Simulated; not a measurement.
Crystal: MnCuO2 (Crednerite).

```
Cu Mn O
1.0
     2.76500   -1.44200    0.00000
     2.76500    1.44200    0.00000
    -1.48671    0.00000    5.70755
Cu Mn O
1 1 2
Cartesian
  2.0216 0.0000 2.8538
  0.0000 0.0000 0.0000
  1.9554 0.0000 4.8914
  2.0879 0.0000 0.8162
```

Base run:

```yaml
Program: an electronic-structure code
Functional: PBEsol
Potentials_or_basis: all-electron LAPW, scalar-relativistic
Cutoff: 474 eV
Density_cutoff: 1897 eV
Basis_error_allowed: 0.002 eV/atom
k_mesh: 10 × 10 × 5
Occupations: fermi-dirac, width 0.05 eV
Spin: collinear spin, ferromagnetic start
Starting_moments: "[0.6, 4.0, 0.0, 0.0] μB"
```

Its results: pressure 14.0 GPa; net moment 3.78 μB per cell; site moments Cu +0.03; Mn +3.15; O +0.08 μB; largest force 5.977 eV/Å.

Task: The run is repeated on the same cell with these changes: functional from PBEsol to LDA. What comes out?

Result: Pressure 6.7 GPa; net moment 3.58 μB per cell; site moments Cu +0.03; Mn +3.00; O +0.08 μB; largest force 5.612 eV/Å.

LDA binds more tightly than PBEsol, so the same cell stands under less pressure.

Caveats: the cell's inner coordinates are idealised or old, which leaves forces on the atoms; only a ferromagnetic start was run, and an antiferromagnetic order may lie lower in energy.

Not every run made on this cell is shown here.

Wall time of the runs with 4 atoms in the input: PBEsol band structure, 91 s; LDA band structure, 93 s. They ran on 4 threads of Arm Neoverse V2. Launch command: `dft run input.yaml --threads 4 --pin off --max-ram 12288MiB --backend cpu --events-out ev --progress --plain --runs-dir out`. Each time covers all that its run computed. The hosts were shared, and the program was a development build.
